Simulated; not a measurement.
Ti$_{3}$Al: ideal shear of a crystal plane

These are results of DFT PBEsol, scalar-relativistic, plane waves, PAW, not measurements. Settings: plane waves to 420 eV, k-mesh 8×8×5 (Γ-centred), Gaussian smearing 0.15 eV. No spin polarisation. Energies are free energies at this smearing, counted from the undisturbed cell; pressure is positive in compression.

Zero of the scan (relaxed at this level; it needn't be the usual structure):

```
Ti Al
1.0
    -2.84390   -4.92578    0.00000
     2.84390   -4.92578    0.00000
     0.00000    0.00000    9.21544
Ti Al
12 4
Direct
  0.16969 0.66062 0.62500
  0.16969 0.66062 0.12500
  0.33938 0.83031 0.87500
  0.33938 0.83031 0.37500
  0.16969 0.16969 0.62500
  0.16969 0.16969 0.12500
  0.83031 0.33938 0.87500
  0.83031 0.33938 0.37500
  0.66062 0.16969 0.62500
  0.66062 0.16969 0.12500
  0.83031 0.83031 0.87500
  0.83031 0.83031 0.37500
  0.66667 0.66667 0.62500
  0.66667 0.66667 0.12500
  0.33333 0.33333 0.87500
  0.33333 0.33333 0.37500
```

The cut lies on the cell's a–b face, a (0 0 1) plane (indices in the standard cell, whose axes needn't be the Cartesian ones shown) of area 28.02 Å², between layers 2.30 Å apart. Vector c is tilted by f times 1·a + 0·b (length 5.688 Å) with the atoms' Cartesian places fixed: one unrelaxed fault a cell. The traction is dγ/du, the slope of γ against the slip u in Å. Some rows repeat others by symmetry and weren't run.

| f | γ (mJ/m²) | traction (GPa) |
| --- | --- | --- |
| 0.0000 | 0 | 0.0 |
| 0.1000 | 418 | 12.1 |
| 0.2000 | 978 | 5.4 |
| 0.3000 | 986 | -4.4 |
| 0.4000 | 591 | -8.4 |
| 0.5000 | 286 | 0.0 |
| 0.6000 | 591 | 8.4 |
| 0.7000 | 986 | 4.4 |
| 0.8000 | 978 | -5.4 |
| 0.9000 | 418 | -12.1 |

Task: Read off the first barrier and the stress needed to climb it, and compare with Frenkel's sinusoid.

Result: The traction changes sign between f = 0.200 and 0.300, so by linear interpolation the first maximum lies at f = 0.255, a slip of 1.45 Å, with γ ≈ 1050 mJ/m², which stands in for the unstable fault energy γ_us, and the steepest sampled slope before it is 12.1 GPa. A sinusoid γ = γ_us sin²(πu/λ) with its maximum there has λ = 2.90 Å and a largest slope πγ_us/λ = 11.4 GPa (1 mJ/m² per Å = 0.01 GPa). The stand-in is too high: the stress and forces give a traction of 11.3 GPa across the line at this point, so it is no saddle, and slip that bends off the line crosses lower.

Task: Is there a metastable fault on this line?

Result: The samples dip to a local minimum of 286 mJ/m² at f = 0.500. If it survives relaxation and slip across the line, it is a planar fault that lets a dislocation split into partials, more widely the lower its energy (an antiphase boundary, where the slip puts unlike atoms in each other's places).

The cut is rigid; relaxing the faces lowers these energies and usually the stresses.

In a metal these slopes depend on the k mesh and the smearing.

Cost: 6 runs of about 5.9 core-minutes in all, on AMD EPYC 9R45 (Zen 5) (shared hosts).